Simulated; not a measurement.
A crystal relaxed with r2SCAN in a plane-wave code has space group Cmc2_1 (No. 36) and a = 9.669 Å, b = 5.510 Å, c = 4.929 Å.

```json
{"atom": "Al", "site": "8b", "x": "0.8319", "y": "0.8393", "z": "0.4317"}
{"atom": "Xx", "site": "4a", "x": "0.0000", "y": "0.2193", "z": "0.9892"}
{"atom": "Xx", "site": "8b", "x": "0.7789", "y": "0.8802", "z": "0.0876"}
```

With r2SCAN the valence top lies at k = (-0.083, 0.083, 0.146) and the conduction bottom at Γ, 4.974 eV higher; the smallest vertical gap, at Γ, is 4.974 eV. Least and direct gap differ so little that the kind isn't settled. With HSE06 the valence top lies at k = (-0.083, 0.083, 0.146) and the conduction bottom at Γ, 6.06 eV higher; the smallest vertical gap, at Γ, is 6.07 eV. Least and direct gap differ so little that the kind isn't settled. Meshes: r2SCAN 6×6×6, HSE06 6×6×6.

**Question.** Which element is Xx?
A. Se
B. S
C. O
D. Te

**Answer.** C. Xx is O: Al2O3 (Cmc2_1) from a database of computed structures. Around Al lie 4 O at 1.68–1.80 Å; around O lie 2 Al at 1.68 Å; around O lie 3 Al at 1.79–1.80 Å.

The values are computed, spin-unpolarised, and not measurements.

Where an edge lies off the special points, it is a point of the mesh or the k point where a search put PBE's edge or least direct gap, reused for the other functionals, whose own edges may lie a little apart.

Coordinates of k points refer to the reciprocal vectors of the primitive cell of the runs.

Time and hardware: 6 timed runs behind this (inputs of 10 atoms) needed 13 s to 5.6 min of wall time each (median 54 s), on 4 threads of Arm Neoverse V1. Among them: PBE band structure, 13 s; r2SCAN single point, 14 s; PBE relaxation, 46 s; r2SCAN relaxation, 61 s; HSE06 single point, 5.6 min. This isn't a like-for-like benchmark. The hosts were shared, so the times are rough. The program was a development build.
